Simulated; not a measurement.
## RbO under changes of volume

One of the cells (22.228 Å³/atom); the others are scaled copies at fixed shape and fractional positions:

```
Rb O
1.0
    -2.10050    2.99150    3.53750
     2.10050   -2.99150    3.53750
     2.10050    2.99150   -3.53750
Rb O
2 2
Direct
  0.25000 0.25000 0.00000
  0.75000 0.75000 0.00000
  0.37500 0.00000 0.37500
  0.62500 0.00000 0.62500
```

- Program: an electronic-structure code
- Functional: PBE
- Potentials or basis: built-in PAW
- Cutoff: 420 eV (not typed: the program's choice for these potentials)
- k mesh: 8 × 8 × 8
- Occupations: fermi-dirac, width 0.05 eV
- Spin: no spin polarisation

```csv
volume (Å³/atom),energy over the lowest point (meV/atom),pressure (GPa),gap on the mesh (eV),largest force (eV/Å)
20.895,24.04,4.0,1.88,0.907
21.339,14.40,3.0,1.85,0.708
21.784,7.42,2.1,1.81,0.522
22.228,2.87,1.2,1.78,0.349
22.673,?,?,?,?
23.118,0.00,-0.2,1.71,0.226
23.562,1.26,-0.8,1.67,0.249
```

Q: What does the run at 22.673 Å³/atom give?

A: Energy over the lowest point 0.44 meV/atom; pressure 0.5 GPa; gap on the mesh 1.74 eV; largest force 0.202 eV/Å.

Worked out: A Birch-Murnaghan fit of order 3 (a polynomial in V^(-2/3)) to the other rows has its minimum at 23.01 Å³/atom with B0 = V·E''(V) = 33 GPa and B' = 4.7 at fixed shape and positions, which overstates the stiffness. It gives 0.47 meV/atom at 22.673 Å³/atom, against the run's 0.44, and -dE/dV = 0.5 GPa, against 0.5. A straight line through the other rows of the gap, of slope -1.74 eV per unit of ln V, gives 1.74 eV, against the run's 1.74.

Energies are extrapolated to zero smearing.

Caveats: the cell's inner coordinates are idealised or old, which leaves forces on the atoms.

A mesh can miss the band edges. Spin-orbit coupling on Rb is left out.

Time and hardware: 7 timed runs behind this (PBE single point; inputs of 4 atoms) took 4.2 to 4.6 s of wall time each (median 4.4 s), on 2 threads of Arm Neoverse V1. Launch command: `dft run input.yaml --threads 2 --pin off --max-ram 5120MiB --backend cpu --events-out ev --progress --plain --runs-dir out`. The hosts were shared with other jobs. The program was a development build.
